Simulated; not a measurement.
**TiBr3: starts and ends of a spin-polarised SCF**

Aim: see which self-consistent states TiBr3 reaches from different starts at one fixed geometry, and which of them is lowest. TiBr₃ is taken in the deposited crystal structure (space group R-3), 8 atoms in the cell. Source: COD entry 1535636.

Program: an electronic-structure code. Level of theory: DFT r2SCAN, PAW, plane waves, scalar-relativistic. These are calculated values, not measurements.

1 further run of the same task is left out (it didn't finish).

**1. The structure to begin with**

It takes space group R-3 (No. 148, trigonal). Conventional cell: a = 6.478 Å, b = 6.478 Å, c = 18.632 Å, α = 90.00°, β = 90.00°, γ = 120.00°. Around Br (site symmetry 1) lie 2 Ti at 2.58 Å. Ti (site symmetry 3) is surrounded by 6 Br at 2.58 Å.

Coordinates:

```
Br Ti
1.0
     3.23900    1.87004    6.21067
    -3.23900    1.87004    6.21067
     0.00000   -3.74008    6.21067
Br Ti
6 2
Direct
  0.92090 0.57210 0.26790
  0.57210 0.26790 0.92090
  0.26790 0.92090 0.57210
  0.07910 0.42790 0.73210
  0.42790 0.73210 0.07910
  0.73210 0.07910 0.42790
  0.66640 0.66640 0.66640
  0.33360 0.33360 0.33360
```

In tables a label like Ti8 counts atoms in the order of input.yaml; a structure file may count by element.

First come: parallel moments, plain SCF; opposed moments +-, plain SCF; no spin polarisation; spin on, no moments given (the program may seed its own), plain SCF. What is tried next depends on their ends.

A plain SCF has the search for lower states switched off and ends at the first converged state. The default search runs further SCF cycles only where the state itself hints at a lower one. With a search on, the program may also reshape the start on open shells. 

The total moment includes the space between the atomic spheres.

**2. Parallel moments, plain SCF**

Contents of input.yaml:

```yaml
crystal:
  lattice:
    - [3.23900161, 1.87003845, 6.21067]
    - [-3.23900161, 1.87003845, 6.21067]
    - [0.0, -3.7400769, 6.21067]
  atoms:
    - { symbol: Br, position: [0.9209, 0.5721, 0.2679] }
    - { symbol: Br, position: [0.5721, 0.2679, 0.9209] }
    - { symbol: Br, position: [0.2679, 0.9209, 0.5721] }
    - { symbol: Br, position: [0.0791, 0.4279, 0.7321] }
    - { symbol: Br, position: [0.4279, 0.7321, 0.0791] }
    - { symbol: Br, position: [0.7321, 0.0791, 0.4279] }
    - { symbol: Ti, position: [0.6664, 0.6664, 0.6664], spin: 1.0 }
    - { symbol: Ti, position: [0.3336, 0.3336, 0.3336], spin: 1.0 }
magnetization:
  spin_polarized: true
hamiltonian:
  xc: r2scan
  pseudopotentials: { kind: paw }
basis:
  ecutwfc: 500
kpoints:
  mp_grid: { grid: [4, 4, 4] }
scf:
  occupations: { method: gaussian, width: 0.02 }
  lower_state_search: "off"
output:
  forces: true
  stress: true
```

Output (excerpt; [...] marks lines left out):

```text
[...]
Pseudopotentials: kind: paw
Pseudopotential: Br, paw, valence charge 7, recommended cutoff 500 eV (meta_gga), Br.paw
Pseudopotential: Ti, paw, valence charge 12, recommended cutoff 500 eV (meta_gga), Ti.paw
Functional definition: r2SCAN
[...]
Crystal: 8 atoms, lattice volume = 225.710 Å³
Basis set: ecut = 500 eV, 5735 PW (Γ), exchange–correlation on 216×216×216 points (64 copies of the dense FFT grid, shifted against one another)
Bands: 42, of which v1, the nominal top of the filled ones, is band 33 counted from 1 (32 counted from 0)
Symmetry: 6 space group operations
Space group: R-3 (ITA 148), of the structure as read, at distance tolerance 6.1e-5 Å
Magnetic group: BNS 148.17 (UNI 1247), of the structure as read, at distance tolerance 6.1e-5 Å
k-points: 14 of 64
[...]
Starting moments: Σ|m| = 2 μB on 2 of 8 sites
[...]
SCF iter   1: F=-21767.388735 eV  HF=-21778.591765 eV  |F-HF|=1.12e1  |Δ(HF+E_count)|=         —  Δρ=2.37e-2 (↑2.37e-2 ↓2.07e-2)  dr2=1.30e1  dr2_τ=5.99e-2  dr2_m=7.71e-2  M=2.000 μB ∫|m|=2.653 μB  β_m=1.00  ethr=3.10e-3  ⟨swp⟩=10.1  Hψ=5829  notcnv=0
[...]
spin=Collinear: Kerker preconditioning applied to the charge; magnetization (m = ρ↑ − ρ↓) channel mixes plain (no charge-response kernel on spin).
[...]
spin=Collinear: Resta preconditioning applied to the charge; magnetization (m = ρ↑ − ρ↓) channel mixes plain (no charge-response kernel on spin).
[...]
spin-set hold released at iteration 7 (site moments contracting): the magnetisation degrees of freedom join the quasi-Newton model from the next iteration; the mixer history was flushed
[...]
SCF iter  19: F=-21777.474405 eV  HF=-21777.474405 eV  |F-HF|=8.20e-9  |Δ(HF+E_count)|=   4.45e-8  Δρ=1.19e-6 (↑1.17e-6 ↓1.19e-6)  dr2=1.10e-8  dr2_τ=1.42e-10  dr2_m=3.61e-11  M=2.000 μB ∫|m|=2.275 μB  ethr=4.60e-11  ⟨swp⟩=1.5  Hψ=3255  notcnv=0
[...]
this state was not tested for a lower state beside it, because the mixer in use, unlike msr1, does not test its closes by its own steps (another_mixer; see scf.mixing.algorithm and scf.lower_state_search)
SCF converged after 19 iterations
Magnetization: 2.0000 μB (34.0000 up, 32.0000 down)
Absolute magnetization: 2.2732 μB (∫|ρ↑−ρ↓|, with the PAW one-centre terms)
Spin contamination: 0.0189 ħ² per cell (⟨S²⟩ above its minimum at these occupations)
[...]
Free energy (F): -21777.474405 eV
[...]
E sigma→0 (E₀):  -21777.474405 eV
Fermi energy:    5.051054 eV
[...]
--- Forces (eV/Å), atoms counted from 1 ---
  atom   1  Br     0.03955123    -0.05934377     0.04611072
  atom   2  Br    -0.07116883    -0.00458049     0.04611072
  atom   3  Br     0.03161759     0.06392425     0.04611072
  atom   4  Br    -0.03955123     0.05934377    -0.04611072
  atom   5  Br     0.07116883     0.00458049    -0.04611072
  atom   6  Br    -0.03161759    -0.06392425    -0.04611072
  atom   7  Ti    -0.00000000    -0.00000000     0.00921245
  atom   8  Ti     0.00000000     0.00000000    -0.00921245
[...]
--- Stress (GPa, compression-positive) ---
        0.312025      -0.000000      -0.000000
        0.000000       0.312025       0.000000
       -0.000000       0.000000       0.446841
  P = ⅓ Tr σ = 0.3570 GPa (3.570 kbar)
```

Wall time 36 s (2 threads of an x86-64 CPU, shared host); peak memory 1.5 GiB.

End: ferromagnetic, site moments Ti7 0.86, Ti8 0.86 μB, total 2.00 μB per cell, a gap of 0.52 eV on the k-mesh.

**3. Opposed moments +-, plain SCF**

input.yaml, as its differences from that of step 2:

```diff
@@ -13,3 +13,3 @@
     - { symbol: Ti, position: [0.6664, 0.6664, 0.6664], spin: 1.0 }
-    - { symbol: Ti, position: [0.3336, 0.3336, 0.3336], spin: 1.0 }
+    - { symbol: Ti, position: [0.3336, 0.3336, 0.3336], spin: -1.0 }
 magnetization:
```

Output (excerpt; [...] marks lines left out):

```text
[... 13 lines as in an earlier run ...]
Symmetry: 3 space group operations
Space group: R3 (ITA 146), of the structure as read, at distance tolerance 6.1e-5 Å
Magnetic group: BNS 148.19 (UNI 1249), of the structure as read, at distance tolerance 6.1e-5 Å
k-points: 14 of 64 (time reversal used)
[... 8 lines as in an earlier run ...]
Starting moments: Σ|m| = 2 μB on 2 of 8 sites
Starting magnetic order: antiferromagnet; an inversion exchanges its spin sublattices: spin-degenerate at every k-point
[... 2 lines as in an earlier run ...]
SCF iter   1: F=-21766.700195 eV  HF=-21778.391956 eV  |F-HF|=1.17e1  |Δ(HF+E_count)|=         —  Δρ=2.25e-2 (↑2.25e-2 ↓2.25e-2)  dr2=1.34e1  dr2_τ=5.91e-2  dr2_m=6.27e-2  M=0.000 μB ∫|m|=2.308 μB  β_m=1.00  ethr=3.10e-3  ⟨swp⟩=8.6  Hψ=5653  notcnv=0
[...]
[... 1 line as in an earlier run ...]
[...]
spin-set hold released at iteration 10 (site moments contracting): the magnetisation degrees of freedom join the quasi-Newton model from the next iteration; the mixer history was flushed
[...]
SCF iter  28: F=-21777.474405 eV  HF=-21777.474405 eV  |F-HF|=4.71e-8  |Δ(HF+E_count)|=   1.03e-7  Δρ=2.23e-6 (↑2.16e-6 ↓2.23e-6)  dr2=4.96e-8  dr2_τ=5.99e-10  dr2_m=1.17e-9  M=-2.000 μB ∫|m|=2.275 μB  ethr=1.52e-10  ⟨swp⟩=10.6  Hψ=5239  notcnv=0
WARN: the starting moments were not kept: 1 of 2 ended reversed and 1 kept their direction, counting a site from 0.1 of the cell's largest site moment. The largest reversed, site 6 (counted from 0, in the order of the report's site_moments_mub), started with +1.0 μB and closes at -8.6e-1 [...]
[... 1 line as in an earlier run ...]
SCF converged after 28 iterations
Magnetization: -2.0000 μB (32.0000 up, 34.0000 down)
Absolute magnetization: 2.2733 μB (∫|ρ↑−ρ↓|, with the PAW one-centre terms)
Spin contamination: 0.0189 ħ² per cell (⟨S²⟩ above its minimum at these occupations)
[...]
Free energy (F): -21777.474405 eV
[...]
E sigma→0 (E₀):  -21777.474405 eV
Fermi energy:    5.051053 eV
[... 32 lines left out: energy terms, forces, stress ...]
```

It took 76 s on 2 threads of an x86-64 CPU, shared host; peak memory 1.3 GiB.

This is the state of step 2 again (ferromagnetic), after 28 iterations.

**4. No spin polarisation**

input.yaml, as its differences from that of step 3:

```diff
@@ -12,6 +12,4 @@
     - { symbol: Br, position: [0.7321, 0.0791, 0.4279] }
-    - { symbol: Ti, position: [0.6664, 0.6664, 0.6664], spin: 1.0 }
-    - { symbol: Ti, position: [0.3336, 0.3336, 0.3336], spin: -1.0 }
-magnetization:
-  spin_polarized: true
+    - { symbol: Ti, position: [0.6664, 0.6664, 0.6664] }
+    - { symbol: Ti, position: [0.3336, 0.3336, 0.3336] }
 hamiltonian:
```

Output (excerpt; [...] marks lines left out):

```text
[... 12 lines as in an earlier run ...]
Bands: 41, of which v1, the nominal top of the filled ones, is band 33 counted from 1 (32 counted from 0)
[... 10 lines as in an earlier run ...]
[...]
[... 2 lines as in an earlier run ...]
SCF iter   1: F=-21776.209400 eV  HF=-21776.723542 eV  |F-HF|=5.14e-1  |Δ(HF+E_count)|=         —  Δρ=1.21e-2  dr2=6.67e-1  dr2_τ=5.07e-2  ethr=1.77e-3  ⟨swp⟩=9.7  Hψ=2850  notcnv=0
[...]
SCF iter   9: F=-21776.712356 eV  HF=-21776.712356 eV  |F-HF|=8.80e-10  |Δ(HF+E_count)|=   1.31e-7  Δρ=2.15e-6  dr2=1.28e-8  dr2_τ=4.70e-10  ethr=1.52e-10  ⟨swp⟩=4.1  Hψ=1915  notcnv=0
[...]
SCF converged after 9 iterations
Free energy (F): -21776.712356 eV
[...]
E sigma→0 (E₀):  -21776.708793 eV
Entropy (-TS):   -0.007127 eV (-0.891 meV/atom)
Fermi energy:    5.441298 eV
[...]
--- Forces (eV/Å), atoms counted from 1 ---
  atom   1  Br     0.03396726    -0.05373946     0.04165737
  atom   2  Br    -0.06352336    -0.00254678     0.04165737
  atom   3  Br     0.02955610     0.05628624     0.04165737
  atom   4  Br    -0.03396726     0.05373946    -0.04165737
  atom   5  Br     0.06352336     0.00254678    -0.04165737
  atom   6  Br    -0.02955610    -0.05628624    -0.04165737
  atom   7  Ti    -0.00000000    -0.00000000     0.00906934
  atom   8  Ti     0.00000000     0.00000000    -0.00906934
[...]
--- Stress (GPa, compression-positive) ---
       -1.278493       0.000000      -0.000000
       -0.000000      -1.278493       0.000000
       -0.000000       0.000000       0.340701
  P = ⅓ Tr σ = -0.7388 GPa (-7.388 kbar)
```

It took 14 s on 2 threads of an x86-64 CPU, shared host; peak memory 1.4 GiB.

End: non-magnetic (no spin polarisation), no gap on the k-mesh. It lies 95.3 meV/atom above the lowest state so far (step 2).

**5. Spin on, no moments given (the program may seed its own), plain SCF**

input.yaml, as its differences from that of step 4:

```diff
@@ -27 +27,3 @@
   stress: true
+magnetization:
+  spin_polarized: true
```

Output (excerpt; [...] marks lines left out):

```text
band count auto-derived: 43 (N_el = 66.0; filled up to band 33; 41 by the electrons, moments and atoms)
[... 12 lines as in an earlier run ...]
Bands: 43, of which v1, the nominal top of the filled ones, is band 33 counted from 1 (32 counted from 0)
[... 10 lines as in an earlier run ...]
[...]
[... 2 lines as in an earlier run ...]
SCF iter   1: F=-21650.482626 eV  HF=-21785.751431 eV  |F-HF|=1.35e2  |Δ(HF+E_count)|=         —  Δρ=8.21e-2 (↑8.21e-2 ↓8.21e-2)  dr2=1.44e2  dr2_τ=6.67e-1  dr2_m=0.00e0  M=0.000 μB ∫|m|=0.000 μB  β_m=0.30  ethr=3.10e-3  ⟨swp⟩=10.1  Hψ=3047  notcnv=0
[...]
[... 1 line as in an earlier run ...]
[...]
SCF iter  16: F=-21777.474405 eV  HF=-21777.474405 eV  |F-HF|=2.44e-9  |Δ(HF+E_count)|=   3.78e-6  Δρ=1.64e-6 (↑1.64e-6 ↓7.78e-7)  dr2=1.14e-8  dr2_τ=1.30e-9  dr2_m=9.68e-10  M=2.000 μB ∫|m|=2.275 μB  ethr=1.52e-10  ⟨swp⟩=3.2  Hψ=4787  notcnv=0
[...]
SCF converged after 16 iterations
Magnetization: 2.0000 μB (34.0000 up, 32.0000 down)
Absolute magnetization: 2.2733 μB (∫|ρ↑−ρ↓|, with the PAW one-centre terms)
Spin contamination: 0.0189 ħ² per cell (⟨S²⟩ above its minimum at these occupations)
[...]
Free energy (F): -21777.474405 eV
[...]
E sigma→0 (E₀):  -21777.474405 eV
Fermi energy:    5.051016 eV
[... 32 lines left out: energy terms, forces, stress ...]
```

Wall time 33 s (2 threads of an x86-64 CPU, shared host); peak memory 1.5 GiB.

Nothing new: the 16 iterations lead to the state found in step 2 (ferromagnetic).

(Continued in part 2 of 2.)
